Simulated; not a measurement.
# InHg: the crystal squeezed far

The task here is to estimate one member of a computed series from the others.

Method: DFT, PBEsol, PAW with the program's default frozen-core files, scalar-relativistic.

2 further runs of the same task are left out: 2 that didn't finish.

## Starting point

Symmetry: R-3m, No. 166, trigonal system. The conventional cell has a = 3.652 Å, b = 3.652 Å, c = 13.328 Å, α = 90.00°, β = 90.00°, γ = 120.00°. In (site symmetry -3m) has 6 Hg at 3.06 Å as nearest neighbours. Around Hg (site symmetry -3m) lie 6 In at 3.06 Å.

Structure file:

```xyz
2
Lattice="1.8258 1.0541 4.4426 -1.8258 1.0541 4.4426 0.0000 -2.1082 4.4426" Properties=species:S:1:pos:R:3 pbc="T T T"
In    0.0000    0.0000    6.6639
Hg    0.0000    0.0000    0.0000
```

Whether this phase is the stable one at these pressures isn't tested.

Atoms are numbered in the order of the input: In1, Hg2.

Set-up of the first run:

The input, input.yaml:

```yaml
crystal:
  lattice:
    - [1.8257935253, 1.0541223833, 4.4425969512]
    - [-1.8257935253, 1.0541223833, 4.4425969512]
    - [0.0, -2.1082447666, 4.4425969512]
  atoms:
    - { symbol: In, position: [0.5, 0.5, 0.5] }
    - { symbol: Hg, position: [0.0, 0.0, 0.0] }
kpoints:
  mp_grid: { grid: [12, 12, 12] }
  band_path:
    path:
      - [0.0, 0.0, 0.0]
      - [0.5, 0.5, 0.5]
      - [0.7958000132, 0.2041999868, 0.5]
      - [0.5, -0.2041999868, 0.2041999868]
      - [0.5, 0.0, 0.0]
      - [0.0, 0.0, 0.0]
      - [0.3520999934, -0.3520999934, 0.0]
      - [0.6479000066, 0.0, 0.3520999934]
      - [0.5, 0.0, 0.5]
    npoints: 6
scf:
  occupations: { method: fermi_dirac, width: 0.05 }
hamiltonian:
  xc: pbesol
  pseudopotentials: { kind: paw }
output:
  forces: true
  stress: true
  eigenvalues: true
  populations: true
```

Launch:

```console
$ dft run input.yaml --threads 1 --pin off --max-ram 2048MiB --backend cpu --events-out ev --progress --plain --runs-dir out
```

Among the steps run: Volume scaled by 1, PAW; Volume scaled by 0.9, PAW; Volume scaled by 0.8, PAW; Volume scaled by 0.75, PAW.

One of the session's tables, all rows but one given; the rest of the session is left out.

| method | volume over the first | volume (Å³/atom) | pressure (GPa) |
| --- | --- | --- | --- |
| PAW | 1 | 25.651 | -1.60 |
| PAW | 0.9 | 23.086 | 3.22 |
| PAW | 0.8 | 20.521 | 13.43 |
| PAW | 0.75 | ? | ? |

Estimate the missing values for PAW, 0.75.

**Answer.** volume (Å³/atom): 19.238; pressure (GPa): 22.46. In the column «volume (Å³/atom)» it is the lowest.

Run times: 4 timed runs behind this (inputs of 2 atoms) took 9.3 to 13 s of wall time each, on one thread of Arm Neoverse V2. The hosts were shared with other jobs. The program was a development build.
